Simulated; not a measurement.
## Carriers in MgSe (Fm-3m)

```
Mg Se
1.0
     0.00000    2.73611    2.73611
     2.73611    0.00000    2.73611
     2.73611    2.73611    0.00000
Mg Se
1 1
Direct
  0.00000 0.00000 0.00000
  0.50000 0.50000 0.50000
```

Unless marked otherwise, the numbers come from r²SCAN, all-electron LAPW, scalar-relativistic. k mesh 8×8×8, fixed occupations, basis error target 1 meV/atom. The cell was relaxed by PAW under this functional.

Extrema are searched on a 12×12×12 mesh and refined by Newton steps; masses come from band slopes 0.005 Å⁻¹ away, 1/m* = (1/ħ²) d²E/dk², negative for holes (the finite step makes the lightest masses up to about 3 % heavy). k is in units of the reciprocal vectors.

(1) Where are the band edges, and is the gap direct?

(2) What are the electron masses at the edge?

(3) Several bands lie at or near the hole edge, or its surface isn't an ellipsoid. What are the masses by direction?

(4) Along the Cartesian direction 11-2 the conduction slope is 0.1399 eV·Å one step out. What is it four steps out, and what does that say?

(5) What electronic dielectric constant and refractive index follow from the same bands (independent particles)?

(6) What gap does PAW give in the same cell?

(7) Cells strained by ±0.5 % (all lengths, zz alone, equal engineering shears γ in yz, zx, xy; ions relaxed) give deformation potentials. How do the edge levels move, in eV per unit strain against the centre of the top valence set?

## Answers

(1) The valence maximum lies at Gamma (0.000, 0.000, 0.000) and the conduction minimum at X (0.000, -0.500, -0.500), so the generalised Kohn-Sham gap of 2.478 eV is indirect; the least direct gap on the mesh is 3.443 eV.

(2) The principal masses are 0.251, 0.251, 0.482 mₑ. One valley has a density-of-states mass (m₁m₂m₃)^(1/3) = 0.312; 3 valleys give N^(2/3) times that, 0.648; the direction-averaged conductivity mass 3/Σ(1/mᵢ) is 0.298 mₑ.

(3) 

```tsv
direction	branch from the edge	its level at the point (eV from the edge)	m*/mₑ
100	1	0.000	-0.794
100	2	0.000	-0.794
100	3	0.000	-0.2
110	1	0.000	-12.5
110	2	0.000	-0.794
110	3	0.000	-0.162
111	1	0.000	-2.11
111	2	0.000	-2.11
111	3	0.000	-0.152
11-2	1	0.000	-2.38
11-2	2	0.000	-1.15
11-2	3	0.000	-0.16
```

(4) 0.5574 eV·Å, 3.986 times the first; a parabola would give 4, so the band is nearly parabolic here.

(5) ε∞ = (5.96, 5.96, 5.96), so n ≈ √ε∞ = 2.44 (mean over directions) well under the gap and the normal reflectivity is ((n − 1)/(n + 1))² = 0.175. With the conductivity mass, a hydrogenic donor screened by ε∞ alone would bind by 13.6 eV × m*/ε∞² = 110 meV; static screening by the ions makes it shallower. Local fields, left out here, lower ε∞ by several per cent.

(6) 2.478 eV, 0 meV from the LAPW value.

(7) 

```csv
point,k,side,bands,level (eV),d/dlnV,d/dε_zz,d/dγ,split/ε_zz,split/γ
Gamma,0.00 0.00 0.00,valence,3,0.000,0.00,0.00,0.00*,4.97,14.77
Gamma,0.00 0.00 0.00,conduction,1,3.443,-7.15,-7.15,-0.01*,–,–
X,0.00 -0.50 -0.50,valence,2,-1.790,2.47,0.96,0.00*,9.19,12.99
X,0.00 -0.50 -0.50,conduction,1,2.478,-1.75,-3.40,0.00*,–,–
X,-0.50 -0.50 0.00,valence,2,-1.790,2.47,5.49,0.00*,0.00,12.99
X,-0.50 -0.50 0.00,conduction,1,2.478,-1.75,1.53,0.00*,–,–
L,-0.50 0.00 0.00,valence,2,-0.598,1.18,1.18,-2.39,3.15,7.98
L,-0.50 0.00 0.00,conduction,1,4.520,-1.39,-1.39,-3.51,–,–
L,-0.50 -0.50 -0.50,valence,2,-0.598,1.18,1.18,7.18,3.15,0.00
L,-0.50 -0.50 -0.50,conduction,1,4.520,-1.39,-1.39,10.51,–,–
```

For the triplet at Γ the single level moves against the pair by 3bε_zz and by 3√3 d (γ/2), so b = 1.66 eV and d = -5.68 eV.

Sets with another level within 0.15 eV are left out, since it mixes in under strain; the reference set stays in any case. Entries marked * vanish by symmetry to first order; what they show is the residue of the finite step. These cells use a basis error target of 0.5 meV/atom.

Keep in mind: no spin-orbit coupling on heavy atoms; semilocal gaps are low, and what follows the gap (onsets, screening, light masses) shifts with it; without spin-orbit coupling, bands that meet at the valence top are not the light and heavy holes of experiment; the frozen-core PAW files of the compared runs were fitted under PBE, their cores solved anew for this functional.

Timing: 12 timed runs behind this (inputs of 2 atoms) needed 3.1 to 36 s of wall time each (median 9.6 s), on one thread of Intel Xeon Platinum 8488C (Sapphire Rapids). For example: r2SCAN band structure, 36 s. Launch command: `dft run input.yaml --threads 1 --pin off --max-ram 3072MiB --backend cpu --events-out ev --progress --plain --runs-dir out`. The hosts were shared, and the program was a development build.
